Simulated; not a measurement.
**AlNi3: the effect of functional**

Crystal: AlNi3.

```
Ni Al
1.0
     3.54639    0.00000    0.00000
     0.00000    3.54639    0.00000
     0.00000    0.00000    3.54639
Ni Al
3 1
Direct
  0.50000 0.50000 0.00000
  0.50000 0.00000 0.50000
  0.00000 0.50000 0.50000
  0.00000 0.00000 0.00000
```

The cell is a database's computed one.

The cell isn't the ideal one: volume scaled by 1.02.

Alike in all runs:

| Item | Value |
| --- | --- |
| Program | unnamed code |
| Task | single point |
| Potentials or basis | all-electron LAPW, scalar-relativistic |
| Cutoff | 282 eV (chosen from the basis error) |
| Basis error allowed | 0.002 eV/atom |
| k mesh | 8 × 8 × 8 |
| Occupations | fermi-dirac, width 0.05 eV |
| Spin | collinear spin, ferromagnetic start |
| Starting moments | [1.0, 1.0, 1.0, 0.0] μB |

```csv
functional,pressure (GPa),moment (μB)
LDA,-11.0,0.53
PBEsol,-4.5,0.69
r2SCAN,?,?
```

**Question.** What does the run with functional r2SCAN give?

**Answer.** Pressure -3.3 GPa; moment 0.89 μB.

Wall times with 4 atoms in the input: LDA single point, 10 s; PBEsol single point, 11 s; r2SCAN single point, 19 s. They ran on 4 threads of Intel Xeon Platinum 8488C (Sapphire Rapids). This isn't a like-for-like benchmark. The hosts were shared, and the program was a development build.
